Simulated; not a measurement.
Input deck for the program, then the block of the output on the nuclei.

The cell is a Materials Project structure (computed, not necessarily an observed phase).

```yaml
crystal:
  lattice:
    - [5.92742, 0.0, 0.0]
    - [0.0, 8.354309, 0.0]
    - [0.0, 0.0, 5.889325]
  atoms:
    - { symbol: Zr, position: [0.0, 0.0, 0.0] }
    - { symbol: Zr, position: [0.0, 0.5, 0.0] }
    - { symbol: Zr, position: [0.5, 0.0, 0.5] }
    - { symbol: Zr, position: [0.5, 0.5, 0.5] }
    - { symbol: Pb, position: [0.523862, 0.25, 0.006927] }
    - { symbol: Pb, position: [0.023862, 0.25, 0.493073] }
    - { symbol: Pb, position: [0.976138, 0.75, 0.506927] }
    - { symbol: Pb, position: [0.476138, 0.75, 0.993073] }
    - { symbol: O, position: [0.015782, 0.75, 0.077229] }
    - { symbol: O, position: [0.287512, 0.040192, 0.211509] }
    - { symbol: O, position: [0.287512, 0.459808, 0.211509] }
    - { symbol: O, position: [0.787512, 0.040192, 0.288491] }
    - { symbol: O, position: [0.787512, 0.459808, 0.288491] }
    - { symbol: O, position: [0.515782, 0.75, 0.422771] }
    - { symbol: O, position: [0.484218, 0.25, 0.577229] }
    - { symbol: O, position: [0.212488, 0.540192, 0.711509] }
    - { symbol: O, position: [0.212488, 0.959808, 0.711509] }
    - { symbol: O, position: [0.712488, 0.540192, 0.788491] }
    - { symbol: O, position: [0.712488, 0.959808, 0.788491] }
    - { symbol: O, position: [0.984218, 0.25, 0.922771] }
kpoints:
  mp_grid: { grid: [4, 3, 4] }
scf:
  occupations: { method: fermi_dirac, width: 0.02 }
hamiltonian:
  xc: pbe
  pseudopotentials: { kind: paw, frozen_core: stored }
output:
  forces: true
  stress: true
  populations: true
  efg: { quadrupole_moments_barn: { Zr: -0.176, O: -0.02558 } }
```

```sh
dft run input.yaml --threads 1 --pin off --max-ram 3072MiB --backend cpu --events-out ev --progress --plain --runs-dir out
```

Of the output, the block on the nuclei alone is shown; the set-up, the SCF iterations, energies, forces and stress are cut. One atom of each set with nearly equal values is shown.

```
--- PAW observables at the nuclei: V_zz in 10²¹ V/m², potentials from the cell's mean, atoms counted from 1 ---
  atom   1  Zr V_zz =    +0.912009   η = 0.5241   by run symmetry: allowed   C_q = -3.8812 MHz
            electrostatic potential = -5925.494025 V   contact ρ = none
  atom   5  Pb V_zz =    -9.597537   η = 0.5948   by run symmetry: allowed
            electrostatic potential = -17480.229860 V   contact ρ = none
  atom   9  O  V_zz =    -1.225178   η = 0.9374   by run symmetry: allowed   C_q = +0.7578 MHz
            electrostatic potential = -627.758609 V   contact ρ = none
  atom  10  O  V_zz =    -1.319910   η = 0.3054   by run symmetry: allowed   C_q = +0.8164 MHz
            electrostatic potential = -627.727298 V   contact ρ = none
```

The run took 42 s of wall time (42 s of CPU time) and 0.82 GiB at its peak, on 1 thread of Intel Xeon Platinum 8488C (Sapphire Rapids) (x86_64; 16 cores open to the job, memory cap 3.0 GiB, no GPU), a shared host with a load of 0.5 a core.

Spin–orbit coupling is left out, which by the program's warning shifts gradients at and beside heavy atoms such as Pb by some per cent, and by up to a factor of two.
